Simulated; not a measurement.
## Ga₂O₃ (C2/m) under several functionals

Plane-wave DFT with scalar-relativistic PAW potentials. The same structure was relaxed (cell and atoms, symmetry kept) in separate runs at each level. No spin polarisation.

```tsv
level	cutoff (eV)	k mesh	V (Å³/atom)	a (Å)	b (Å)	c (Å)	β (°)	gap (eV)	B0 (GPa)
r2SCAN	500	8×8×4	10.504	12.256	3.039	5.808	103.806	3.02	181
PBEsol	420	10×10×6	10.561	12.279	3.047	5.811	103.723	2.22	–
PBE	420	10×10×6	10.965	12.455	3.084	5.878	103.702	2.01	–
```

Task: Where does PBE+D3(BJ) (420 eV, k mesh 10×10×6) fall?

Result: V (Å³/atom) 10.766, a (Å) 12.354, b (Å) 3.067, c (Å) 5.849, β (°) 103.698, gap (eV) 2.15. Its volume is between those of PBEsol and PBE. The usual order of volumes, PBEsol < PBE, holds here (10.561, 10.965 Å³/atom). As a rule PBEsol, built on the gradient expansion of slowly varying densities, lies between LDA and PBE; PBE's stronger gradient term for exchange weakens bonds. Adding D3 to PBE changes the volume by -1.8 %; the term is attractive, so it pulls cells in. In ionic crystals its C6 for cations, set by coordination number and not by charge, is often too large, so it can pull in too far. r2SCAN lies 4.2 % under PBE in volume. Each gap belongs to its own cell, so it mixes the functional's effect with that of the volume; gaps are the least found on the k mesh or on a band path.

Wall-clock times with 10 atoms in the input, where recorded: PBE cell relaxation, 2.2 min; r2SCAN fixed-volume relaxation (4 runs), 3 to 3.8 min each; PBE+D3(BJ) cell relaxation, 3.9 min; r2SCAN cell relaxation, 4 min. They ran on 2 threads of Arm Neoverse V1 or Arm Neoverse V2. Each time covers all that its run computed. The hosts were shared with other jobs. The program was a development build.
